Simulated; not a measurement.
## A series in temperature on MgRh

Results calculated with an electronic-structure code, not measured. Harmonic vibrational free energy, entropy and heat capacity at constant volume, per atom, from the force constants of a q mesh, imaginary modes left out; plane waves with PAW datasets, Gamma-centred k mesh.

Structure of every row (space group Pm-3m, No. 221):
```
cell vectors (Å)
   3.0855     0.0000     0.0000
   0.0000     3.0855     0.0000
   0.0000     0.0000     3.0855
atoms (fractions of the cell vectors)
Mg  0.00000  0.00000  0.00000
Rh  0.50000  0.50000  0.50000
```

Settings of every row: functional PBEsol; dispersion none; spin none; wave cutoff 420 eV; k mesh 16x16x16; occupations fermi dirac; smearing width 0.15 eV; pressure 0 GPa; phonon method linear response; q mesh 4x4x4.

Limits: levels loosely converged; metal sensitive to the k mesh.

| row | temperature (K) | phonon heat capacity (kB/atom) | phonon entropy (kB/atom) | phonon free energy (meV/atom) |
| --- | --- | --- | --- | --- |
| 1 | 200 | 2.459 | 2.55 | 18.3 |
| 2 | 300 | 2.733 | 3.609 | -8.4 |
| 3 | 400 | 2.844 | 4.412 | -43.1 |
| 4 | 500 | 2.898 | 5.053 | -84 |
| 5 | 600 | 2.929 | 5.585 | -129.9 |
| 6 | 700 | 2.947 | 6.038 | -180 |
| 7 | 800 | 2.959 | 6.432 | -233.8 |
| 8 | 900 | ? | ? | ? |
| 9 | 1000 | 2.974 | 7.094 | -350.6 |

Question: what phonon heat capacity and phonon entropy should row 8 give?

Worked fit of phonon heat capacity. At high temperature a harmonic heat capacity falls short of its limit by a term in 1/T², so take t = (100 K / T)². The shown rows have t = 0.25, 0.11111, 0.0625, 0.04, 0.02778, 0.02041, 0.01562, 0.01. Least squares give phonon heat capacity = 2.9993 − 2.5892 × t + 1.713 × t² kB/atom; a straight line predicts inner rows, each left out in turn, worse (root mean square 0.0095 against 0.00044 kB/atom). All shown rows lie on it to the printed digit. The constant, 2.9993 kB/atom, is to be held against the harmonic limit of 3 k_B an atom. The withheld row has t = 0.01235, so the fit gives 2.9993 − 2.5892 × (0.01235) + 1.713 × (0.01235)² = 2.968 kB/atom.

The calculation gave 2.968 kB/atom. The fit meets it to the printed digit.

Worked fit of phonon entropy. Entropy rises as the heat capacity times the change of ln T, so take t = ln(T / 300 K). The shown rows have t = -0.4055, 0, 0.2877, 0.5108, 0.6931, 0.8473, 0.9808, 1.204. Least squares give phonon entropy = 3.623 + 2.72275 × t + 0.13987 × t² kB/atom; a straight line predicts inner rows, each left out in turn, worse (root mean square 0.031 against 0.011 kB/atom). The rows lie off it by 0.008, -0.014, -0.006, 0.003, 0.008, 0.008, 0.004, -0.010 (root mean square 0.0083 kB/atom), a smooth pattern that one more power would take up: the form is only approximate. The slope at t = 0, 2.72 kB/atom, estimates the heat capacity at 300 K. The withheld row has t = 1.0986, so the fit gives 3.623 + 2.72275 × (1.0986) + 0.13987 × (1.0986)² = 6.783 kB/atom.

The calculation gave 6.781 kB/atom. The fit lies 0.002 kB/atom (0.044 % of the column's range) above it; its largest miss of a shown row is 0.014 kB/atom.

The other values of row 8: phonon free energy -290.8 meV/atom.

Cost: the PBEsol phonon run behind this took 14 min of wall time on 2 threads (processor not recorded). The program was a development build.
